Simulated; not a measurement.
**How far is PAW off for RbO?**

```yaml
crystal:
  lattice:
    - [-2.10050, 2.99150, 3.53750]
    - [2.10050, -2.99150, 3.53750]
    - [2.10050, 2.99150, -3.53750]
  atoms:
    - { symbol: Rb, position: [0.25000, 0.25000, 0.00000] }
    - { symbol: Rb, position: [0.75000, 0.75000, 0.00000] }
    - { symbol: O, position: [0.62500, 0.00000, 0.62500] }
    - { symbol: O, position: [0.37500, 0.00000, 0.37500] }
```

Atoms are numbered in the order listed.

The conventional cell has a = 4.201 Å, b = 5.983 Å, c = 7.075 Å, α = 90.00°, β = 90.00°, γ = 90.00°. Rb (atom 1) has 6 O at 2.85 to 2.86 Å as nearest neighbours. O (atom 3) is surrounded by 1 O at 1.50 Å.

The cell is COD entry 9008990, as deposited and not checked against the literature; nothing was relaxed. Its inner coordinates are ideal values, not refined ones.

Methods: DFT, PBE, PAW with the program's default frozen-core files, scalar-relativistic; DFT, PBE, all-electron PAW with datasets made for the crystal, scalar-relativistic; DFT, PBE, all-electron LAPW, scalar-relativistic.

For PAW: a Γ-centred 5×7×7 k mesh, Fermi–Dirac smearing of 0.01 eV, cutoff 420 eV, no spin polarisation; this mesh doesn't keep the crystal's whole symmetry, which leaves small spurious terms. The crystal-made all-electron datasets (AE datasets) take a cutoff of 640 eV at this cell. LAPW targets a basis error of 1 meV/atom. The runs share mesh, smearing and spin set-up. Plane-wave (PAW) pressures include the program's estimate of the Pulay term.

Stress and pressure are positive in compression.

Levels count from the top of the valence band.

```
                       quantity     PAW  AE datasets    LAPW
                 pressure (GPa)    1.24         1.25    1.25
                stress xx (GPa)    0.68         0.68    0.68
                stress yy (GPa)    2.25         2.26    2.26
                stress zz (GPa)    0.80         0.80    0.80
         force on Rb1, z (eV/Å)   0.175        0.174   0.174
          force on O3, y (eV/Å)   0.349        0.353   0.351
                  band gap (eV)   1.777        1.779   1.779
highest filled level at U0 (eV)  -0.214       -0.215  -0.215
  lowest empty level at U0 (eV)   2.735        2.737   2.737
 highest filled level at Γ (eV)   0.000        0.000   0.000
   lowest empty level at Γ (eV)   1.884        1.885   1.885
highest filled level at Σ0 (eV)  -0.391       -0.392  -0.392
  lowest empty level at Σ0 (eV)   3.094        3.096   3.096
```

PAW's pressure differs from the LAPW value by about 0.01 GPa or less.

Timing: 3 timed runs behind this (inputs of 4 atoms) needed 31 s to 4.5 min of wall time each, on one thread (processor not recorded). The program was a development build.
